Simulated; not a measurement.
A plane-wave DFT run (scalar-relativistic PAW potentials unless the input names others): input and command.

```yaml
crystal:
  lattice:
    - [3.60220616, 0.0, 0.20496]
    - [0.0, 6.54155892, 0.0]
    - [0.32838, 0.0, 5.78326437]
  atoms:
    - { symbol: Ag, position: [0.0, 0.0, 0.0] }
    - { symbol: Ag, position: [0.0, 0.5, 0.0] }
    - { symbol: C, position: [0.3132155587, 0.75, 0.5703299093] }
    - { symbol: C, position: [0.6867844413, 0.25, 0.4296700907] }
    - { symbol: "N", position: [0.2355903045, 0.75, 0.7759350869] }
    - { symbol: "N", position: [0.7644096955, 0.25, 0.2240649131] }
    - { symbol: O, position: [0.4492344683, 0.75, 0.3661246441] }
    - { symbol: O, position: [0.5507655317, 0.25, 0.6338753559] }
basis:
  ecutwfc: 500
kpoints:
  mp_grid: { grid: [8, 4, 4] }
hamiltonian:
  xc: r2scan
scf:
  occupation: { method: gaussian, width: 0.02 }
  max_iter: 100
output:
  forces: true
  eigenvalues: true
  stress: true
```

```bash
dft run input.yaml --threads 1 --pin off --max-ram 2560MiB --backend cpu --events-out ev --progress --plain --runs-dir out
```

Problem. What will the program do with this input?

Solution. The program refuses it, because of a misspelt key (the key scf.occupations typed as occupation). With the key spelt rightly it is accepted.

Abridged log:
```
Error: YAML parse error: error: line 22 column 3: unknown field `occupation`, expected one of max_iter, algorithm, n_extra_bands, self_checks, convergence, lower_state_search, omitted_lower_state_checks, lower_solution_reach, mixing, occupations, eigensolver, initial_density, exx
  --> <input>:22:3
   |
20 |   xc: r2scan
21 | scf:
22 |   occupation: { method: gaussian, width: 0.02 }
   |   ^ unknown field `occupation`, expected one of max_iter, algorithm, n_extra_bands, self_checks, convergence, lower_state_search, omitted_lower_state_checks, lower_solution_reach, mixing, occupations, eigensolver, initial_density, exx
23 |   max_iter: 100
24 | output:
   |
```